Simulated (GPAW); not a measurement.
The system is TaS2.

```
Ta S
1.0
     3.33852    0.00000    0.00000
    -1.66926    2.89124    0.00000
     0.00000    0.00000   12.55107
Ta S
2 4
Cartesian
  0.0000 0.0000 9.4133
  0.0000 0.0000 3.1378
  0.0000 1.9275 4.6874
  1.6693 0.9637 10.9630
  1.6693 0.9637 7.8637
  0.0000 1.9275 1.5881
```

The cell is a database's computed one.

| Property | Result |
| --- | --- |
| Program | GPAW 26.7.0 |
| Task | relaxation of cell and atoms |
| Functional | PBEsol |
| Potentials or basis | PAW data sets generated in the run's folder for this functional |
| Cutoff | 600 eV |
| Basis | pw |
| k mesh | 5 × 5 × 2 |
| Occupations | fermi-dirac, width 0.05 eV |
| Spin | no spin polarisation |

At the start: pressure -2.7 GPa; volume 20.19 Å³/atom.

Problem. Where does the relaxation end?

Solution. Over 14 steps the energy falls by 6.1 meV/atom and the volume is 19.01 Å³/atom (-5.9 %); space group P6_3/mmc (No. 194, to 0.05 Å).

Step by step:
```
step  energy change (eV)  largest force (eV/Å)  pressure (GPa)  volume (Å³)
   1              0.0000                0.0918           -2.70       121.15
   2             -0.0054                0.0389           -2.29       120.86
   3             -0.0203                0.2001           -0.21       119.21
   4             -0.0231                0.1909           -0.02       118.88
   5             -0.0294                0.0546            0.09       117.90
   6             -0.0296                0.0189           -0.08       117.91
   7             -0.0297                0.0032           -0.18       117.93
   8             -0.0300                0.0185           -0.31       117.90
   9             -0.0306                0.0524           -0.52       117.73
  10             -0.0319                0.0972           -0.79       117.15
  11             -0.0338                0.1335           -0.96       115.84
  12             -0.0354                0.1124           -0.73       114.46
  13             -0.0365                0.0452           -0.27       113.96
  14             -0.0369                0.0003            0.00       114.05
```

Final structure:
```
Ta S
1.0
     3.29806    0.00000    0.00000
    -1.64903    2.85621    0.00000
     0.00000    0.00000   12.10709
Ta S
2 4
Direct
  0.00000 0.00000 0.75000
  0.00000 0.00000 0.25000
  0.33333 0.66667 0.37853
  0.66667 0.33333 0.87853
  0.66667 0.33333 0.62147
  0.33333 0.66667 0.12147
```

Caveat: the k mesh is coarse (spacing up to 0.43 Å⁻¹), so the values aren't converged; the real-space grid changes only in steps as the cell moves; this functional lacks dispersion, which binds the layers, so the pressure and a relaxed spacing across them are unreliable.

The PBEsol cell relaxation behind this (6 atoms in its input) needed 6.6 min of wall time on one thread of Arm Neoverse V2. The host was shared, so the time is rough.
